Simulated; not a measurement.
## B5H9, one structure, two calculations

Cell: a Materials Project structure (computed, not necessarily an observed phase).

Space group I4mm (No. 107); a = 7.2459, c = 5.3101 Å.

| site | Wyckoff | site symmetry | x | y | z |
| --- | --- | --- | --- | --- | --- |
| B1 | 2a | 4mm | 0.0000 | 0.0000 | 0.7696 |
| B2 | 8d | .m. | 0.0000 | 0.8256 | 0.9811 |
| H6 | 2a | 4mm | 0.0000 | 0.0000 | 0.5469 |
| H7 | 8d | .m. | 0.0000 | 0.6635 | 0.9553 |
| H11 | 8c | ..m | 0.8686 | 0.8686 | 0.1502 |

One atom of each set is listed; the run and its k-mesh use a cell of 14 atoms with edges of 5.77, 5.77, 5.77 Å.

First run. The numbers come from a DFT calculation (PBE, plane waves and PAW, scalar-relativistic, 420 eV cutoff, Γ-centred 7×7×7 k-points, Fermi–Dirac smearing 0.05 eV).

```
site  V_zz (10²¹ V/m²)     η
  B1             -0.48  0.00
  B2             -1.92  0.51
  H6              2.18  0.00
  H7              2.08  0.05
 H11             -0.97  0.04
```

Second run. The same atoms and settings, except that the functional is r2SCAN and the cutoff is 500 eV.

Problem. What does the second run give?

Solution. 

```json
{"site": "B1", "V_zz": "-0.48", "η": "0.00", "change of V_zz": "0.00"}
{"site": "B2", "V_zz": "-1.96", "η": "0.50", "change of V_zz": "-0.04"}
{"site": "H6", "V_zz": "2.17", "η": "0.00", "change of V_zz": "-0.01"}
{"site": "H7", "V_zz": "2.06", "η": "0.06", "change of V_zz": "-0.02"}
{"site": "H11", "V_zz": "-0.97", "η": "0.02", "change of V_zz": "0.00"}
```

The largest change of V_zz is on B2, from -1.92 to -1.96. In per cent, |V_zz| changes by +2 on B, -1 to 0 on H (all sites that start above 0.5).

Timing: of two timed runs behind this (inputs of 14 atoms), the shorter needed 22 s of wall time and the longer 35 s, on one thread of Arm Neoverse V1. Launch command: `dft run input.yaml --threads 1 --pin off --max-ram 2560MiB --backend cpu --events-out ev --progress --plain --runs-dir out`. The hosts were shared, so the times are rough. The program was a development build.
